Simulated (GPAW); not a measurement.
Runs of GPAW 26.7.0 on SnS. Symmetry: F-43m, No. 216, cubic system. Conventional cell: a = 6.486 Å, b = 6.486 Å, c = 6.486 Å, α = 90.00°, β = 90.00°, γ = 90.00°. Sn (site symmetry -43m) has 4 S at 2.81 Å as nearest neighbours. S (site symmetry -43m) has 4 Sn at 2.81 Å as nearest neighbours. Measurements of this composition are mostly on another form, of space group No. 62.

```csv
task,level,potentials or basis,cell,cutoff (eV),smearing,response ecut,maxiter,response k mesh,response bands,kernels,gap on the mesh (eV),pressure (GPa)
dielectric tensor,PBE,"GPAW PAW data sets (gpaw-data 1.2.1), pw","F-43m, 34.11 Å³/atom",400,fermi-dirac 0.001 eV,80 eV,150,18 × 18 × 18,30,["RPA"],(b),-
dielectric tensor,PBE,"GPAW PAW data sets (gpaw-data 1.2.1), pw","F-43m, 35.51 Å³/atom",400,fermi-dirac 0.001 eV,80 eV,150,18 × 18 × 18,30,["RPA"],0.37,-
dielectric tensor,RPBE,"the program's PAW data sets (release 1.2.1) made for this functional, pw","F-43m, 34.81 Å³/atom",450,fermi-dirac 0.001 eV,80 eV,150,18 × 18 × 18,30,["RPA"],0.43,-
dielectric tensor,PBE,"GPAW PAW data sets (gpaw-data 1.2.1), pw","F-43m, 32.72 Å³/atom",400,fermi-dirac 0.001 eV,80 eV,150,18 × 18 × 18,30,["RPA"],0.11,-
dielectric tensor,PBE,"GPAW PAW data sets (gpaw-data 1.2.1), pw","F-43m, 34.81 Å³/atom",400,fermi-dirac 0.001 eV,80 eV,150,18 × 18 × 18,30,["RPA"],0.31,-
single point,PBE,"GPAW PAW data sets (gpaw-data 1.2.1), pw","F-43m, 34.81 Å³/atom",450,fermi-dirac 0.05 eV,-,120,-,-,-,0.31,(a)
single point,PBEsol,"PAW data sets generated in the run's folder for this functional, pw","F-43m, 34.81 Å³/atom",500,fermi-dirac 0.05 eV,-,120,-,-,-,0.23,-2.1
dielectric tensor,PBE,"GPAW PAW data sets (gpaw-data 1.2.1), pw","F-43m, 36.2 Å³/atom",400,fermi-dirac 0.001 eV,80 eV,150,18 × 18 × 18,30,["RPA"],0.43,-
```

Alike in all rows: no spin polarisation; k mesh 6 × 6 × 6.

Task: Estimate the missing entries.

Result: (a) -0.9; (b) 0.25.

Caveats: spin-orbit coupling is left out, which moves the levels of the heavy elements; the gap is small at this level, which inflates the dielectric constant (some runs); the long-wavelength limit can be off by a per cent or two (some runs); the cutoff is short for stress and forces, so pressures can be off by a GPa or more (some runs).

A k mesh can miss the band edges, and the runs leave out spin-orbit coupling on Sn.

Timing: 8 timed runs behind this (inputs of 2 atoms) took 8.1 s to 10 min of wall time each (median 8.7 min), on one thread of Arm Neoverse V2 or Intel Xeon at 2.5 GHz (Skylake/Cascade Lake). Of these: PBE single point, 8.1 s; PBEsol single point, 32 s. Each time covers all that its run computed. The hosts were shared, so the times are rough.
